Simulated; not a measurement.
YTl, one cell by several methods

```
CELL_PARAMETERS angstrom
3.75100 0.00000 0.00000
0.00000 3.75100 0.00000
0.00000 0.00000 3.75100
ATOMIC_POSITIONS crystal
Y 0.50000 0.50000 0.50000
Tl 0.00000 0.00000 0.00000
```

Atom numbers follow the list: Y1, Tl2.

The cell is COD entry 1527195, as deposited and not checked against the literature; nothing was relaxed.

Spin–orbit coupling is left out, though it moves levels of the heavy atoms by tenths of an eV or more.

Methods: DFT, PBE, PAW with the program's default frozen-core files, scalar-relativistic; DFT, PBE, all-electron PAW with datasets made for the crystal, scalar-relativistic; DFT, PBE, all-electron LAPW, scalar-relativistic.

For PAW: a Γ-centred 11×11×11 k mesh, Fermi–Dirac smearing of 0.08 eV, cutoff 420 eV, no spin polarisation. The crystal-made all-electron datasets (AE datasets) take a cutoff of 240 eV at this cell. LAPW targets a basis error of 0.25 meV/atom. The runs share mesh, smearing and spin set-up. Plane-wave (PAW) pressures include the program's estimate of the Pulay term.

Stress and pressure are positive in compression.

Levels count from the Fermi level.

```json
{"quantity": "pressure (GPa)", "PAW": "2.41", "AE datasets": "2.41", "LAPW": "2.41"}
{"quantity": "highest filled level at Γ (eV)", "PAW": "-0.156", "AE datasets": "-0.156", "LAPW": "-0.156"}
{"quantity": "lowest empty level at Γ (eV)", "PAW": "3.083", "AE datasets": "3.083", "LAPW": "3.083"}
{"quantity": "highest filled level at R (eV)", "PAW": "-2.534", "AE datasets": "-2.535", "LAPW": "-2.535"}
{"quantity": "lowest empty level at R (eV)", "PAW": "4.232", "AE datasets": "4.232", "LAPW": "4.232"}
```

Timing: 3 timed runs behind this (inputs of 2 atoms) took 10 to 32 s of wall time each, on one thread (processor not recorded). The program was a development build.
